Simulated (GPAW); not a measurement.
Au:

```
CELL_PARAMETERS angstrom
0.00000 2.03500 2.03500
2.03500 0.00000 2.03500
2.03500 2.03500 0.00000
ATOMIC_POSITIONS crystal
Au 0.00000 0.00000 0.00000
```

* Program: GPAW 26.7.0
* Task: relaxation of cell and atoms
* Functional: PBE
* Dispersion: D4
* Potentials or basis: GPAW PAW data sets (gpaw-data 1.2.1)
* Cutoff: 600 eV
* Basis: pw
* k mesh: 11 × 11 × 11
* Occupations: fermi-dirac, width 0.05 eV
* Spin: no spin polarisation

At the start: pressure 7.3 GPa; volume 16.85 Å³/atom.

Where does the relaxation end?

Over 3 steps the energy falls by 15.4 meV/atom and the volume is 17.53 Å³/atom (+4.0 %); space group Fm-3m (No. 225, to 0.05 Å).

The path:
| step | energy change (eV) | largest force (eV/Å) | pressure (GPa) | volume (Å³) |
| --- | --- | --- | --- | --- |
| 1 | 0.0000 | 0.0000 | 7.28 | 16.85 |
| 2 | -0.0149 | 0.0000 | 1.19 | 17.42 |
| 3 | -0.0154 | 0.0000 | 0.09 | 17.53 |

Final structure:
```
Au
1.0
     0.00000    2.06197    2.06197
     2.06197    0.00000    2.06197
     2.06197    2.06197    0.00000
Au
1
Direct
  0.00000 0.00000 0.00000
```

Caveat: with this Au data set, volumes or pressures lay over 1.5 % or 2 GPa off other programs in two to four cells of ten; the real-space grid changes only in steps as the cell moves; pairwise dispersion overbinds metals, which lowers pressure and volume.

Cost: the PBE+D4 cell relaxation behind this took 34 s (wall time) on one thread of Arm Neoverse V1. The host was shared, so the time is rough.
